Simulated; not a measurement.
Zn2SeS under strain

Theory: DFT PBE, scalar-relativistic, plane waves, PAW. (420 eV cutoff, 8×8×6 k-mesh, Gaussian smearing of 0.02 eV, no spin polarisation)

Reference structure (relaxed):

```
CELL_PARAMETERS angstrom
3.95028 0.00000 0.00000
0.00000 3.95028 0.00000
0.00000 0.00000 5.58667
ATOMIC_POSITIONS crystal
Zn 0.50000 0.00000 0.76307
Zn 0.00000 0.50000 0.23693
Se 0.00000 0.00000 0.50000
S 0.50000 0.50000 0.00000
```

Deformation: c alone is stretched, the rest of the cell is held and the atoms relax, all within the symmetry that the strain leaves. Energies are extrapolated to zero smearing. Gaps are Kohn–Sham gaps over the whole zone.

| strain (%) | ΔE (meV/atom) | a (Å) | b (Å) | c (Å) | gap (eV) |
| --- | --- | --- | --- | --- | --- |
| -4.5 | 12.8 | 3.950 | 3.950 | 5.335 | 1.62 |
| -3.0 | 5.7 | 3.950 | 3.950 | 5.419 | 1.60 |
| -1.5 | 1.4 | 3.950 | 3.950 | 5.503 | 1.56 |
| +0.0 | 0.0 | 3.950 | 3.950 | 5.587 | 1.48 |
| +1.5 | 1.2 | 3.950 | 3.950 | 5.670 | 1.41 |
| +3.0 | 5.1 | 3.950 | 3.950 | 5.754 | 1.33 |
| +4.5 | 11.4 | 3.950 | 3.950 | 5.838 | 1.25 |

Task: What stiffness (1/V) d²E/dε² at zero strain does a cubic fit over all points give?

Result: A cubic fit gives (1/V) d²E/dε² = 88 GPa at zero strain (the elastic constant along c at held a and b).

Task: How fast does the gap move with strain on either side?

Result: -52 meV per percent on the compressed side and -52 meV per percent on the stretched side; it is direct at -1.5 %, direct at zero and direct at +1.5 %.

Cost: 7 runs of about 1.4 core-minutes in all, on Intel Xeon 6975P-C (Granite Rapids) (shared hosts).